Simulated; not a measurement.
Molecular dynamics on a 1×1×1 supercell (8 atoms) of CuI (R3m), relaxed with r2SCAN. Forces come from r2SCAN in a plane-wave code: a Nosé-Hoover thermostat at fixed volume, 300 K, steps of 1 fs. Spin polarisation is off, nuclei are classical, and the run is far too short for thermal averages.

```yaml
crystal:
  lattice:
    - [2.1266414002, 1.2278169849, 13.9569794225]
    - [-2.1266414002, 1.2278169849, 13.9569794225]
    - [0.0, -2.4556339698, 13.9569794225]
  atoms:
    - { symbol: Cu, position: [0.7296389931, 0.7296389931, 0.7296389931] }
    - { symbol: Cu, position: [0.5625668678, 0.5625668678, 0.5625668678] }
    - { symbol: Cu, position: [0.3128711841, 0.3128711841, 0.3128711841] }
    - { symbol: Cu, position: [0.1460115665, 0.1460115665, 0.1460115665] }
    - { symbol: I, position: [0.7917623942, 0.7917623942, 0.7917623942] }
    - { symbol: I, position: [0.6249601046, 0.6249601046, 0.6249601046] }
    - { symbol: I, position: [0.375150954, 0.375150954, 0.375150954] }
    - { symbol: I, position: [0.2082389357, 0.2082389357, 0.2082389357] }
kpoints:
  mp_grid: { grid: [4, 4, 4] }
hamiltonian:
  xc: r2scan
scf:
  occupations: { method: fermi_dirac, width: 0.026 }
md:
  ensemble: nvt_nose_hoover
  temperature: 300
  timestep: 1.0
  n_steps: 30
  initial_velocities: maxwell_boltzmann
  seed: 5954
```

Run as `dft run input.yaml --threads 4 --pin off --max-ram 4608MiB --backend cpu --events-out ev --progress --plain --runs-dir out`. It ended after 7.6 min on 4 threads of Arm Neoverse N1, with other jobs on the host; peak host memory 1.8 GiB.

```tsv
step	t (fs)	T (K)	free energy F from step 0 (meV/atom)	kinetic energy (meV/atom)	largest force (eV/Å)
0	0	300	0.0	33.9	0.02
1	1	300	0.0	33.9	0.04
2	2	299	0.1	33.8	0.06
3	3	298	0.2	33.7	0.08
4	4	297	0.3	33.6	0.10
5	5	296	0.5	33.4	0.12
6	6	294	0.7	33.3	0.14
7	7	292	0.9	33.0	0.16
8	8	290	1.1	32.8	0.18
```

The temperature goes from 300 K to 290 K in 8 fs. By the last step the atoms have moved 0.02 Å in the root mean square, the drift of the whole cell taken out, 0.05 Å at most. The job's limit cut the run after 8 of 30 steps.

Positions (Å) and forces (eV/Å) at step 8:
```
Cu   0.014  -0.001  30.543    -0.007   0.013   0.022
Cu  -0.018  -0.003  23.508     0.040   0.006   0.173
Cu   0.003   0.002  13.117     0.005  -0.011  -0.024
Cu   0.003  -0.009   6.096    -0.043   0.041   0.083
I   -0.013   0.006  33.145     0.054  -0.045   0.030
I    0.005  -0.002  26.178    -0.008   0.014  -0.101
I    0.011   0.003  15.716    -0.002  -0.013  -0.014
I   -0.005  -0.001   8.735    -0.039  -0.004  -0.168
```
